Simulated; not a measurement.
## BW: the effect of functional

The system is BW.

```
W B
1.0
     1.59138   -4.26920    0.00000
     1.59138    4.26920    0.00000
     0.00000    0.00000    3.11562
W B
2 2
Direct
  0.14461 0.85539 0.25000
  0.85539 0.14461 0.75000
  0.43898 0.56102 0.25000
  0.56102 0.43898 0.75000
```

The cell comes from a database or a generator and needn't be the stable form of this composition.

The cell isn't the ideal one: volume scaled by 1.02.

Alike in all runs:

| Item | Value |
| --- | --- |
| Program | unnamed code |
| Task | single point |
| Potentials or basis | built-in PAW |
| k mesh | 9 × 9 × 9 |
| Occupations | fermi-dirac, width 0.05 eV |
| Spin | no spin polarisation |

| functional | cutoff | pressure (GPa) | largest force (eV/Å) |
| --- | --- | --- | --- |
| LDA | 420 eV (not typed: the program's choice for these potentials) | -16.3 | 0.08 |
| PBEsol | 420 eV (not typed: the program's choice for these potentials) | -10.4 | 0.04 |
| r2SCAN | 500 eV (not typed: the program's choice for these potentials) | ? | ? |

Question: What does the run with functional r2SCAN give?

Answer: Pressure -7.9 GPa; largest force 0.06 eV/Å.

Caveats: the PAW data sets come from PBE, with cores solved anew for the run's functional, which leaves a small shift of forces and pressure.

Wall times with 4 atoms in the input: PBEsol single point, 4.7 s; LDA single point, 6.8 s; r2SCAN single point, 12 s. They ran on one thread of Intel Xeon at 2.3 GHz. Launch command: `dft run input.yaml --threads 1 --pin off --max-ram 3584MiB --backend cpu --events-out ev --progress --plain --runs-dir out`. This isn't a like-for-like benchmark. The hosts were shared with other jobs. The program was a development build.
